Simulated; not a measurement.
# CsCdBr3, relaxation

Input:

```yaml
crystal:
  lattice:
    - [3.90651, 6.766273, 0.0]
    - [-3.90651, 6.766273, 0.0]
    - [0.0, 0.0, 6.816084]
  atoms:
    - { symbol: Cs, position: [0.3333, 0.3334, 0.6336] }
    - { symbol: Cs, position: [0.6666, 0.6667, 0.1336] }
    - { symbol: Cd, position: [0.0, 0.0, 0.3784] }
    - { symbol: Cd, position: [0.0, 0.0, 0.8784] }
    - { symbol: Br, position: [0.33195, 0.83402, 0.6321] }
    - { symbol: Br, position: [0.16598, 0.16597, 0.1321] }
    - { symbol: Br, position: [0.83403, 0.33195, 0.6321] }
    - { symbol: Br, position: [0.66805, 0.16598, 0.1321] }
    - { symbol: Br, position: [0.83402, 0.83403, 0.6321] }
    - { symbol: Br, position: [0.16597, 0.66805, 0.1321] }
  symmetry: { tolerance: 0.0003 }
kpoints:
  mp_grid: { grid: [6, 6, 4], shift: [0, 0, 0] }
magnetization:
  spin_polarized: false
scf:
  occupations: { method: fermi_dirac, width: 0.0891 }
  lower_state_search: "off"
hamiltonian:
  pseudopotentials: { kind: paw }
  xc: pbe
basis:
  ecutwfc: 420
  fft_grid_basis: typed
relax:
  max_steps: 40
  cell: { p_target: 0.0 }
  f_tol: 0.03
output:
  forces: true
  stress: true
  eigenvalues: true
  bader: true
  populations: true
  elf: true
  write_potential: true
  volumetric_format: npy
  dos:
    e_range: [-12, 8]
    de: 0.05
    projected: { site_lists: { Br: [Br], Cd: [Cd], Cs: [Cs] } }
checkpoint:
  read: saved_state
```

Launch command:

```bash
dft run input.yaml --threads 2 --pin off --max-ram 2560MiB --backend cpu --events-out ev --progress --plain --runs-dir out
```

Origin of the cell: a database entry, scaled a little.

The saved state is a converged single point of the same cell.

Steps («new basis» is an SCF on plane waves selected anew at the same cell):

```json
{"step": "1", "ΔF (meV/atom)": "0.0", "max force component (eV/Å)": "0.091", "P (GPa)": "0.22", "volume (Å³)": "360.33", "SCF iterations": "6", "step was": "accepted"}
{"step": "2", "ΔF (meV/atom)": "-1.7", "max force component (eV/Å)": "0.051", "P (GPa)": "0.26", "volume (Å³)": "366.24", "SCF iterations": "6", "step was": "accepted"}
{"step": "3", "ΔF (meV/atom)": "-2.2", "max force component (eV/Å)": "0.028", "P (GPa)": "0.08", "volume (Å³)": "372.23", "SCF iterations": "6", "step was": "accepted"}
{"step": "4", "ΔF (meV/atom)": "-2.2", "max force component (eV/Å)": "0.015", "P (GPa)": "0.00", "volume (Å³)": "373.98", "SCF iterations": "6", "step was": "accepted"}
{"step": "5", "ΔF (meV/atom)": "-2.3", "max force component (eV/Å)": "0.015", "P (GPa)": "0.00", "volume (Å³)": "373.98", "SCF iterations": "5", "step was": "new basis"}
```

Before:

Space group P6_3mc (No. 186); the run's cell has a = 7.813 Å, b = 7.813 Å, c = 6.816 Å, α = 90.00°, β = 90.00°, γ = 60.00°. Shortest distances: Br–Cd 2.80 Å, Cd–Cd 3.41 Å.

After:

Space group P6_3mc (No. 186); the run's cell has a = 7.902 Å, b = 7.902 Å, c = 6.915 Å, α = 90.00°, β = 90.00°, γ = 60.00°. Shortest distances: Br–Cd 2.81 Å, Cd–Cd 3.46 Å.

```xyz
10
Lattice="3.9512 6.8438 0.0000 -3.9512 6.8438 0.0000 0.0000 0.0000 6.9150" Properties=species:S:1:pos:R:3 pbc="T T T"
Cs    0.0000    4.5625    4.3746
Cs    0.0000    9.1250    0.9171
Cd    0.0000    0.0000    2.6335
Cd    0.0000    0.0000    6.0910
Br   -2.0255    7.9556    4.3676
Br    0.0000    2.2236    0.9101
Br    2.0255    7.9556    4.3676
Br    2.0255    5.7320    0.9101
Br    0.0000   11.4639    4.3676
Br   -2.0255    5.7320    0.9101
```

* Free energy lowered by: 2.3 meV/atom
* Volume change: 3.79 %
* Final pressure: 0.00 GPa
* Relaxation steps listed: 5
* Formation energy (elements under the same functional, gases as molecules, uncorrected): -1.287 eV/atom
* Gap on the mesh: 2.92 eV

Caveats: the relaxation held the start's symmetry, so the end may be a saddle point.

It ran for 2.2 min on 2 threads of AMD EPYC 7R43 64-Core Processor (Zen 3) (shared host), peak memory 0.86 GiB, from a saved density.
